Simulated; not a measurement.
# Calculated ³³S nuclear quadrupole resonance for PbSO₃

Cell: a computed structure from the Materials Project (it need not be an observed phase), atoms as given.

```cif
data_PbSO3
_symmetry_space_group_name_H-M 'Pnma'
_symmetry_Int_Tables_number 62
_cell_length_a 8.0540
_cell_length_b 5.5703
_cell_length_c 6.9071
_cell_angle_alpha 90.000
_cell_angle_beta 90.000
_cell_angle_gamma 90.000
loop_
_atom_site_label
_atom_site_type_symbol
_atom_site_symmetry_multiplicity
_atom_site_Wyckoff_symbol
_atom_site_fract_x
_atom_site_fract_y
_atom_site_fract_z
Pb Pb 4 c 0.6835 0.2500 0.3584
S S 4 c 0.9651 0.7500 0.3512
O9 O 8 d 0.0623 0.0303 0.7842
O17 O 4 c 0.3122 0.7500 0.0160
```

One atom of each set is listed.

All values are calculated (DFT, PBE, plane waves and PAW, scalar-relativistic, 420 eV cutoff, Γ-centred 3×5×4 k-points, Fermi–Dirac smearing 0.02 eV), not measured.

³³S: I = 3/2, Q = -69.40 mb (year-2017 value). Static lattice, zero field.

(1) At which frequencies do the ³³S NQR lines lie?

Answers

(1) For I = 3/2 there is one line, ν = (|C_Q|/2)(1 + η²/3)^½.

| site | atoms | V_zz (10²¹ V/m²) | C_Q (MHz) | η | line frequencies (MHz) |
| --- | --- | --- | --- | --- | --- |
| S | 4 | -19.23 | 32.3 | 0.05 | 16.1 |

At S V_zz stands upright on the plane through its three neighbours (within 3°).

The run took 47 s of wall time (46 s of CPU time) and 0.92 GiB at its peak, on 1 thread of Intel Xeon Platinum 8488C (Sapphire Rapids) (x86_64; 16 cores open to the job, memory cap 2.5 GiB, no GPU), a shared host with a load of 0.6 a core.
